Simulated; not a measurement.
# MoPt (P-6m2): a series of runs

The runs below take MoPt through band structure, with PBE, LDA, PBEsol.

Everything below comes from runs of the program. Logs are shortened: lines on timing, memory, paths and dates and some standing lists are left out, and cuts for length are marked.

## Step 1: Starting point

Symmetry: P-6m2, No. 187, hexagonal system. The conventional cell has a = 2.821 Å, b = 2.821 Å, c = 4.527 Å, α = 90.00°, β = 90.00°, γ = 120.00°. Pt (site symmetry -6m2) has 6 Mo at 2.79 Å and 6 Pt at 2.82 Å as nearest neighbours. Mo (site symmetry -6m2) has 6 Pt at 2.79 Å and 6 Mo at 2.82 Å as nearest neighbours.

The cell comes from a database or a generator and needn't be the stable form of this composition.

## Step 2: Band structure, PBE

Contents of input.yaml:

```yaml
crystal:
  lattice:
    - [2.8214747274, 0.0, 0.0]
    - [-1.4107373637, 2.44346879, 0.0]
    - [0.0, 0.0, 4.527088]
  atoms:
    - { symbol: Pt, position: [0.3333333333, 0.6666666667, 0.5] }
    - { symbol: Mo, position: [0.6666666667, 0.3333333333, 0.0] }
kpoints:
  mp_grid: { grid: [11, 11, 6] }
  band_path:
    path:
      - [0.0, 0.0, 0.0]
      - [0.5, 0.0, 0.0]
      - [0.3333333333, 0.3333333333, 0.0]
      - [0.0, 0.0, 0.0]
      - [0.0, 0.0, 0.5]
      - [0.5, 0.0, 0.5]
      - [0.3333333333, 0.3333333333, 0.5]
      - [0.0, 0.0, 0.5]
    npoints: 8
scf:
  occupations: { method: fermi_dirac, width: 0.05 }
hamiltonian:
  xc: pbe
  pseudopotentials: { kind: all_electron, lapw: { basis_error: 0.001 } }
output:
  forces: true
  stress: true
  eigenvalues: true
```

Potentials or basis: all-electron LAPW, scalar-relativistic.

Launch:

```sh
$ dft run input.yaml --threads 1 --pin off --max-ram 3072MiB --backend cpu --events-out ev --progress --plain --runs-dir out
```

The program printed:

```text
Warning: RAYON_NUM_THREADS=1 ignored (pool sized by the plan → 1); use --threads N
LAPW: plane waves up to 8.253 Å⁻¹, error target 1.0e-3 eV per atom; small_component_spin mean_spin; Mo in spheres of 1.378 Å, 30 of its electrons in bands, Dirac shells []; Pt in spheres of 1.411 Å, 42 of its electrons in bands, Dirac shells [] (how accurate: hamiltonian.pseudopotentials.lapw.basis_error, Limitations)
Engine: dft, x86_64-unknown-linux-gnu
Pseudopotentials: kind: all_electron
Pseudopotential: Pt, LAPW, valence charge 42, lapw/all_electron/scalar/gaussian/Pt, Koelling and Harmon's equation, gaussian nucleus
Pseudopotential: Mo, LAPW, valence charge 30, lapw/all_electron/scalar/gaussian/Mo, Koelling and Harmon's equation, gaussian nucleus
Functional definition: PBE
  parameter kappa = 0.804
  parameter beta = 0.06672455060314922
  exchange = pbe_x(kappa = kappa, mu = beta*pi^2/3)
  correlation = pbe_c(beta = beta)
Crystal: 2 atoms, lattice volume = 31.211 Å³
Basis set: ecut = 259.5162791199787 eV, 311 PW (Γ), exchange–correlation at level 2
Bands: 44, of which v1, the nominal top of the filled ones, is band 36 counted from 1 (35 counted from 0)
Symmetry: 12 space group operations
Space group: P-6m2 (ITA 187), of the structure as read, at distance tolerance 3.1e-5 Å
k-points: 64 of 726 (time reversal used)
Non-local potential: Pt, projectors of the file, none
Non-local potential: Mo, projectors of the file, none
Initial density: superposition of atomic densities (chi_scale 0.1, normalization cell, long waves kept (reshape's long-wave potential 0.00 eV rms))
Initial wavefunctions: plane waves of lowest kinetic energy (no species holds an atomic orbital)
Functional: x = pbe(κ = 0.804, μ = 0.2195149727645171), c = pbe(β = 0.06672455060314922)
iter 1 solved again at ethr=2.49e-3 eV; its pass at ethr=1.00e-1 eV (dr2=1.79e0 eV) is discarded
SCF iter   1: F=—  HF=-611136.784881 eV  |F-HF|=—  |Δ(HF+E_count)|=         —  Δρ=5.37e-2  dr2=1.79e0  ethr=2.49e-3  ⟨swp⟩=2.0  Hψ=17063  notcnv=0
preconditioner: auto → Kerker (q_TF=auto, 3.136 Å⁻¹)  [metal: Δε(μ)=0.053 eV  Ē_g=10.884 eV  σ=0.050 eV  W_gap=0.25  n_scr=22 (ndim 8)  ℏωp=26.6 eV  f_vac=0.000  D(μ)=1.69/eV (n_scr^D=22)]
SCF iter   2: F=—  HF=-611136.167068 eV  |F-HF|=—  |Δ(HF+E_count)|=   6.18e-1  Δρ=4.54e-2  dr2=1.46e0  ethr=2.49e-3  ⟨swp⟩=2.2  Hψ=8049  notcnv=0
SCF iter   3: F=—  HF=-611135.567099 eV  |F-HF|=—  |Δ(HF+E_count)|=   6.00e-1  Δρ=1.95e-2  dr2=2.57e-1  ethr=2.02e-3  ⟨swp⟩=2.0  Hψ=7940  notcnv=0
SCF iter   4: F=—  HF=-611135.519128 eV  |F-HF|=—  |Δ(HF+E_count)|=         —  Δρ=1.13e-2  dr2=5.63e-2  ethr=3.58e-4  ⟨swp⟩=2.0  Hψ=8246  notcnv=0
the basis was enlarged: its passes take 511.5 KiB over the memory plan, 1 of 1 planned eigensolver slots
SCF iter   5: F=—  HF=-611135.510961 eV  |F-HF|=—  |Δ(HF+E_count)|=   8.17e-3  Δρ=4.64e-3  dr2=1.23e-2  ethr=7.82e-5  ⟨swp⟩=2.0  Hψ=8273  notcnv=0
SCF iter   6: F=—  HF=-611135.509547 eV  |F-HF|=—  |Δ(HF+E_count)|=   1.41e-3  Δρ=1.76e-3  dr2=1.66e-3  ethr=1.70e-5  ⟨swp⟩=2.0  Hψ=8274  notcnv=0
SCF iter   7: F=—  HF=-611135.509411 eV  |F-HF|=—  |Δ(HF+E_count)|=   1.36e-4  Δρ=8.24e-4  dr2=5.08e-4  ethr=2.30e-6  ⟨swp⟩=2.0  Hψ=8229  notcnv=0
SCF iter   8: F=—  HF=-611135.509350 eV  |F-HF|=—  |Δ(HF+E_count)|=   6.17e-5  Δρ=3.67e-4  dr2=1.04e-4  ethr=7.06e-7  ⟨swp⟩=2.0  Hψ=8227  notcnv=0
SCF iter   9: F=—  HF=-611135.509335 eV  |F-HF|=—  |Δ(HF+E_count)|=   1.47e-5  Δρ=1.33e-4  dr2=1.11e-5  ethr=1.44e-7  ⟨swp⟩=2.0  Hψ=8227  notcnv=0
SCF iter  10: F=—  HF=-611135.509335 eV  |F-HF|=—  |Δ(HF+E_count)|=   1.78e-7  Δρ=5.87e-5  dr2=3.93e-6  ethr=1.54e-8  ⟨swp⟩=2.0  Hψ=8227  notcnv=0
iter 11 solved again at ethr=3.30e-10 eV; its pass at ethr=5.45e-9 eV (dr2=2.38e-7 eV) is discarded
SCF iter  11: F=—  HF=-611135.509334 eV  |F-HF|=—  |Δ(HF+E_count)|=   6.85e-7  Δρ=1.90e-5  dr2=2.38e-7  ethr=3.30e-10  ⟨swp⟩=2.0  Hψ=13958  notcnv=0
SCF iter  12: F=-611135.509334 eV  HF=-611135.509334 eV  |F-HF|=6.98e-9  |Δ(HF+E_count)|=   3.28e-8  Δρ=1.16e-5  dr2=3.03e-8  ethr=3.30e-10  ⟨swp⟩=2.0  Hψ=8227  notcnv=0
SCF 1 converged in 12 iterations: F = -611135.509334 eV  dr2 = 3.03e-8
NSCF: frozen V_eff on 57 k-points
SCF converged after 12 iterations
Free energy (F): -611135.509334 eV
Harris-Foulkes:  -611135.509334 eV  (|F-HF|=6.98e-9)
Internal energy: -611135.498458 eV  (E = F + TS)
E sigma→0 (E₀):  -611135.503896 eV
Entropy (-TS):   -0.010876 eV (-5.438 meV/atom)
Fermi energy:    25.796954 eV
--- Per-component energies (eV) ---
  E_band       = -7466.246235
  E_kinetic    = 683066.391139
  E_xc         = -13064.695656
  E_electrostatic = -1281137.193941  (all electrons and nuclei)
  E_smearing   = -0.010876  (= −TS)
  E_closure    = 0.000000  (closes the sum)
  E_atoms      = -611118.141056  (free atoms, spherical and without spin; not in F)
  Σ components = -611135.509334   (vs F -611135.509334, Δ=0.00e0)
  Basis errors (estimates in eV, not in F): energy 2.0e-4 per atom: plane waves 1.6e-4 (8.1e-5 summed), levels above the bands 6.4e-119, relativity 7.0e-8, radial functions 4.0e-5, core shells 1.2e-7; eigenvalues (radial functions only) 3.4e-6; not estimated: angular momenta, meshes, grids; target (lapw.basis_error) 1.0e-3; muffin-tin radii Mo 1.378 Å, Pt 1.411 Å
--- Forces (eV/Å), atoms counted from 1 ---
  atom   1  Pt     0.00000000     0.00000000     0.00000000
  atom   2  Mo     0.00000000    -0.00000000     0.00000000
  max |Σ_I F_I| component: 1.85e-17 eV/Å
--- Stress (GPa, compression-positive) ---
       -2.250108       0.000000       0.000000
        0.000000      -2.250108       0.000000
        0.000000       0.000000      -1.081453
  P = ⅓ Tr σ = -1.8606 GPa (-18.606 kbar)
--- Band table (eV; the first three rows and the last of 64) ---
  k-point 0: bands = ["-350.1685", "-350.1463", "-350.1463", "-278.0343", "-277.9827", "-277.9827", "-277.8924", "-277.8924", "-192.0455", "-192.0455", "-192.0376", "-192.0216", "-192.0216", "-73.1628", "-41.7631", "-41.7398", "-41.7398", "-41.6820", "-41.6820", "-41.6154", "-41.6125", "-35.3765", "-27.4975", "-27.1612", "-27.1612", "-9.5434", "-8.8363", "-8.8363", "16.5769", "19.4674", "22.0493", "22.0493", "23.3408", "23.4354", "23.4354", "25.0945", "25.0945", "26.0902", "27.8774", "27.8774", "34.1359", "39.1794", "41.2826", "42.3321"]
  k-point 1: bands = ["-350.1685", "-350.1463", "-350.1463", "-278.0343", "-277.9827", "-277.9827", "-277.8924", "-277.8924", "-192.0455", "-192.0455", "-192.0376", "-192.0216", "-192.0216", "-73.1628", "-41.7631", "-41.7398", "-41.7398", "-41.6820", "-41.6820", "-41.6154", "-41.6125", "-35.3771", "-27.4955", "-27.1612", "-27.1612", "-9.5514", "-8.8364", "-8.8364", "16.8192", "19.5754", "22.0062", "22.0062", "23.1180", "23.3712", "23.3712", "25.2590", "25.2590", "25.2854", "27.8885", "27.8885", "35.3477", "38.7756", "41.2895", "42.5668"]
  k-point 2: bands = ["-350.1685", "-350.1463", "-350.1463", "-278.0343", "-277.9827", "-277.9827", "-277.8924", "-277.8924", "-192.0455", "-192.0455", "-192.0376", "-192.0216", "-192.0216", "-73.1628", "-41.7631", "-41.7398", "-41.7398", "-41.6820", "-41.6820", "-41.6154", "-41.6125", "-35.3784", "-27.4914", "-27.1612", "-27.1612", "-9.5674", "-8.8367", "-8.8367", "17.3931", "19.8945", "21.9379", "21.9379", "22.3585", "23.2248", "23.2248", "24.1134", "25.6392", "25.6392", "27.8520", "27.8520", "37.6914", "38.6866", "40.3253", "43.4792"]
  k-point 63: bands = ["-350.1685", "-350.1463", "-350.1463", "-278.0343", "-277.9827", "-277.9827", "-277.8924", "-277.8924", "-192.0455", "-192.0455", "-192.0376", "-192.0216", "-192.0216", "-73.1439", "-41.7624", "-41.7407", "-41.7405", "-41.6816", "-41.6815", "-41.6153", "-41.6137", "-35.2067", "-27.4531", "-27.3971", "-27.3399", "-9.6319", "-9.4382", "-9.3810", "20.4519", "20.5617", "21.1399", "21.3655", "22.0338", "23.9148", "24.6910", "25.4000", "26.0607", "27.9762", "31.4642", "33.2145", "33.6545", "35.3933", "36.3565", "37.3355"]
```

It took 2.3 min on 1 thread of Intel Xeon at 2.50GHz (Skylake/Cascade Lake), shared host; peak memory 0.43 GiB.

Results:

```yaml
Free_energy: -611135.5093 eV
Pressure: -1.9 GPa
Band_gap_along_the_path: none (metal or under the smearing width)
```

Levels at the corners of the path, in eV from the Fermi level:
| point | band 34 | band 35 | band 36 | band 37 | band 38 | band 39 |
| --- | --- | --- | --- | --- | --- | --- |
| Γ | -2.36 | -2.36 | -0.70 | -0.70 | 0.29 | 2.08 |
| M | -2.11 | -1.50 | -0.43 | 2.31 | 2.78 | 3.79 |
| K | -1.94 | -0.71 | 0.53 | 1.35 | 1.39 | 4.17 |
| Γ | -2.36 | -2.36 | -0.70 | -0.70 | 0.29 | 2.08 |
| A | -2.65 | -2.65 | -2.07 | 0.07 | 0.07 | 2.00 |
| L | -0.82 | -0.50 | 0.61 | 0.99 | 1.84 | 3.60 |
| H | -1.64 | -1.16 | -0.58 | 0.19 | 2.14 | 6.32 |
| A | -2.65 | -2.65 | -2.07 | 0.07 | 0.07 | 2.00 |

Caveat: spin-orbit coupling is left out, which moves the levels of the heavy elements.

## Step 3: Band structure, LDA

input.yaml: that of step 2 with these lines changed.

```diff
@@ -24,3 +24,3 @@
 hamiltonian:
-  xc: pbe
+  xc: lda
   pseudopotentials: { kind: all_electron, lapw: { basis_error: 0.001 } }
```

Potentials or basis: all-electron LAPW, scalar-relativistic.

Launch:

```sh
$ dft run input.yaml --threads 1 --pin off --max-ram 3072MiB --backend cpu --events-out ev --progress --plain --runs-dir out
```

The program printed:

```text
Warning: RAYON_NUM_THREADS=1 ignored (pool sized by the plan → 1); use --threads N
LAPW: plane waves up to 8.251 Å⁻¹, error target 1.0e-3 eV per atom; small_component_spin mean_spin; Mo in spheres of 1.378 Å, 30 of its electrons in bands, Dirac shells []; Pt in spheres of 1.411 Å, 42 of its electrons in bands, Dirac shells [] (how accurate: hamiltonian.pseudopotentials.lapw.basis_error, Limitations)
[... 4 set-up lines as earlier in the session ...]
Functional definition: SPW92
  exchange = slater_x
  correlation = pw_c
Crystal: 2 atoms, lattice volume = 31.211 Å³
Basis set: ecut = 259.4028802328409 eV, 311 PW (Γ), exchange–correlation at level 2
Bands: 44, of which v1, the nominal top of the filled ones, is band 36 counted from 1 (35 counted from 0)
[... 2 set-up lines as earlier in the session ...]
k-points: 64 of 726 (time reversal used)
[... 4 set-up lines as earlier in the session ...]
Functional: x = slater, c = lda
iter 1 solved again at ethr=2.44e-3 eV; its pass at ethr=1.00e-1 eV (dr2=1.75e0 eV) is discarded
SCF iter   1: F=—  HF=-610746.053775 eV  |F-HF|=—  |Δ(HF+E_count)|=         —  Δρ=5.35e-2  dr2=1.75e0  ethr=2.44e-3  ⟨swp⟩=2.0  Hψ=17057  notcnv=0
[... 13 lines left out ...]
SCF iter  12: F=-610744.619920 eV  HF=-610744.619920 eV  |F-HF|=1.02e-8  |Δ(HF+E_count)|=   3.85e-8  Δρ=1.14e-5  dr2=2.87e-8  ethr=2.95e-10  ⟨swp⟩=2.0  Hψ=8228  notcnv=0
SCF 1 converged in 12 iterations: F = -610744.619920 eV  dr2 = 2.87e-8
NSCF: frozen V_eff on 57 k-points
SCF converged after 12 iterations
Free energy (F): -610744.619920 eV
Harris-Foulkes:  -610744.619920 eV  (|F-HF|=1.02e-8)
Internal energy: -610744.609183 eV  (E = F + TS)
E sigma→0 (E₀):  -610744.614551 eV
Entropy (-TS):   -0.010737 eV (-5.369 meV/atom)
Fermi energy:    25.476102 eV
--- Per-component energies (eV) ---
  E_band       = -7485.182983
  E_kinetic    = 682436.994793
  E_xc         = -12669.325217
  E_electrostatic = -1280512.278759  (all electrons and nuclei)
  E_smearing   = -0.010737  (= −TS)
  E_closure    = 0.000000  (closes the sum)
  E_atoms      = -610724.575513  (free atoms, spherical and without spin; not in F)
  Σ components = -610744.619920   (vs F -610744.619920, Δ=0.00e0)
  Basis errors (estimates in eV, not in F): energy 1.9e-4 per atom: plane waves 1.6e-4 (7.9e-5 summed), levels above the bands 1.4e-118, relativity 7.5e-9, radial functions 3.6e-5, core shells 1.2e-7; eigenvalues (radial functions only) 3.5e-6; not estimated: angular momenta, meshes, grids; target (lapw.basis_error) 1.0e-3; muffin-tin radii Mo 1.378 Å, Pt 1.411 Å
--- Forces (eV/Å), atoms counted from 1 ---
  atom   1  Pt    -0.00000000     0.00000000     0.00000000
  atom   2  Mo     0.00000000    -0.00000000     0.00000000
  max |Σ_I F_I| component: 7.40e-17 eV/Å
--- Stress (GPa, compression-positive) ---
      -15.818008       0.000000       0.000000
        0.000000     -15.818008       0.000000
        0.000000       0.000000     -15.371768
  P = ⅓ Tr σ = -15.6693 GPa (-156.693 kbar)
--- Band table (eV; the first three rows and the last of 64) ---
  k-point 0: bands = ["-349.9100", "-349.8878", "-349.8878", "-278.0276", "-277.9772", "-277.9772", "-277.8892", "-277.8892", "-192.4685", "-192.4685", "-192.4590", "-192.4437", "-192.4437", "-73.5823", "-42.2344", "-42.2114", "-42.2114", "-42.1546", "-42.1546", "-42.0895", "-42.0866", "-35.5409", "-27.8260", "-27.4804", "-27.4804", "-9.7572", "-9.0496", "-9.0496", "16.2030", "19.1290", "21.7138", "21.7138", "23.0119", "23.1107", "23.1107", "24.7706", "24.7706", "25.7838", "27.5535", "27.5535", "33.7483", "38.9062", "40.9796", "42.0398"]
  k-point 1: bands = ["-349.9100", "-349.8878", "-349.8878", "-278.0276", "-277.9772", "-277.9772", "-277.8892", "-277.8892", "-192.4685", "-192.4685", "-192.4590", "-192.4437", "-192.4437", "-73.5823", "-42.2344", "-42.2114", "-42.2114", "-42.1546", "-42.1546", "-42.0895", "-42.0866", "-35.5416", "-27.8239", "-27.4803", "-27.4803", "-9.7654", "-9.0497", "-9.0497", "16.4453", "19.2372", "21.6704", "21.6704", "22.7895", "23.0466", "23.0466", "24.9358", "24.9358", "24.9677", "27.5648", "27.5648", "34.9756", "38.4981", "40.9956", "42.2700"]
  k-point 2: bands = ["-349.9100", "-349.8878", "-349.8878", "-278.0276", "-277.9772", "-277.9772", "-277.8892", "-277.8892", "-192.4685", "-192.4685", "-192.4590", "-192.4437", "-192.4437", "-73.5823", "-42.2344", "-42.2114", "-42.2114", "-42.1546", "-42.1546", "-42.0895", "-42.0866", "-35.5429", "-27.8197", "-27.4803", "-27.4803", "-9.7816", "-9.0500", "-9.0500", "17.0186", "19.5574", "21.6015", "21.6015", "22.0290", "22.8999", "22.8999", "23.7848", "25.3186", "25.3186", "27.5273", "27.5273", "37.3664", "38.4006", "40.0146", "43.1688"]
  k-point 63: bands = ["-349.9100", "-349.8878", "-349.8878", "-278.0276", "-277.9772", "-277.9772", "-277.8892", "-277.8892", "-192.4685", "-192.4685", "-192.4590", "-192.4437", "-192.4437", "-73.5634", "-42.2337", "-42.2123", "-42.2121", "-42.1542", "-42.1541", "-42.0894", "-42.0878", "-35.3693", "-27.7816", "-27.7170", "-27.6597", "-9.8532", "-9.6576", "-9.5928", "20.1202", "20.2173", "20.8059", "21.0452", "21.7057", "23.6031", "24.3606", "25.0916", "25.7156", "27.6740", "31.1252", "32.8184", "33.3401", "35.0658", "35.9728", "37.0297"]
```

Run time: 2.3 min. Hardware: 1 thread of Intel Xeon at 2.50GHz (Skylake/Cascade Lake), shared host; peak memory 0.42 GiB.

What came out:

- Free energy: -610744.6199 eV
- Pressure: -15.7 GPa
- Band gap along the path: none (metal or under the smearing width)

Levels at the corners of the path, in eV from the Fermi level:
```tsv
point	band 34	band 35	band 36	band 37	band 38	band 39
Γ	-2.37	-2.37	-0.71	-0.71	0.31	2.08
M	-2.12	-1.51	-0.42	2.31	2.76	3.81
K	-1.96	-0.70	0.52	1.35	1.40	4.08
Γ	-2.37	-2.37	-0.71	-0.71	0.31	2.08
A	-2.65	-2.65	-2.08	0.07	0.07	1.99
L	-0.83	-0.50	0.60	1.00	1.81	3.62
H	-1.63	-1.17	-0.57	0.16	2.16	6.30
A	-2.65	-2.65	-2.08	0.07	0.07	1.99
```

Caveat: spin-orbit coupling is left out, which moves the levels of the heavy elements.

## Step 4: Band structure, PBEsol

input.yaml: that of step 3 with these lines changed.

```diff
@@ -24,3 +24,3 @@
 hamiltonian:
-  xc: lda
+  xc: pbesol
   pseudopotentials: { kind: all_electron, lapw: { basis_error: 0.001 } }
```

Launch:

```sh
$ dft run input.yaml --threads 1 --pin off --max-ram 3072MiB --backend cpu --events-out ev --progress --plain --runs-dir out
```

Wall time 2 min (1 thread of Intel Xeon at 2.50GHz (Skylake/Cascade Lake), shared host); peak memory 0.43 GiB.

It converged, with:

```yaml
Free_energy: -610937.7995 eV
Pressure: -10.9 GPa
Band_gap_along_the_path: none (metal or under the smearing width)
```

Stress tensor (GPa, compression positive):
```
-11.13   0.00   0.00
  0.00 -11.13   0.00
  0.00   0.00 -10.39
```

Levels at the corners of the path, in eV from the Fermi level:
| point | band 32 | band 33 | band 34 | band 35 | band 36 | band 37 | band 38 | band 39 | band 40 | band 41 |
| --- | --- | --- | --- | --- | --- | --- | --- | --- | --- | --- |
| Γ | -3.75 | -2.46 | -2.36 | -2.36 | -0.70 | -0.70 | 0.26 | 2.09 | 2.09 | 8.31 |
| M | -3.51 | -2.50 | -2.12 | -1.51 | -0.42 | 2.32 | 2.77 | 3.82 | 5.62 | 8.56 |
| K | -4.31 | -4.11 | -1.96 | -0.70 | 0.53 | 1.36 | 1.40 | 4.13 | 5.99 | 6.52 |
| Γ | -3.75 | -2.46 | -2.36 | -2.36 | -0.70 | -0.70 | 0.26 | 2.09 | 2.09 | 8.31 |
| A | -3.89 | -3.89 | -2.65 | -2.65 | -2.08 | 0.08 | 0.08 | 2.01 | 2.01 | 12.75 |
| L | -3.76 | -2.73 | -0.85 | -0.49 | 0.61 | 0.98 | 1.81 | 3.60 | 3.83 | 6.69 |
| H | -4.52 | -4.06 | -1.64 | -1.16 | -0.57 | 0.18 | 2.16 | 6.28 | 7.40 | 8.34 |
| A | -3.89 | -3.89 | -2.65 | -2.65 | -2.08 | 0.08 | 0.08 | 2.01 | 2.01 | 12.75 |

Caveat: spin-orbit coupling is left out, which moves the levels of the heavy elements.

## Step 5: The runs side by side

| level | cutoff (eV) | pressure (GPa) |
| --- | --- | --- |
| PBE | 260 | -1.9 |
| LDA | 259 | -15.7 |
| PBEsol | 259 | -10.9 |

Alike in all rows: task band structure; potentials or basis all-electron LAPW, scalar-relativistic; no spin polarisation; cell as given; k mesh 11 × 11 × 6; smearing fermi-dirac 0.05 eV; basis error allowed 0.001 eV/atom.

The pressure there spans -15.7 GPa (LDA) to -1.9 GPa (PBE); a positive pressure means that this level wants a larger cell, a negative one a smaller.

Caveats: spin-orbit coupling is left out, which moves the levels of the heavy elements.

Compare energies only between runs with the same functional and basis.
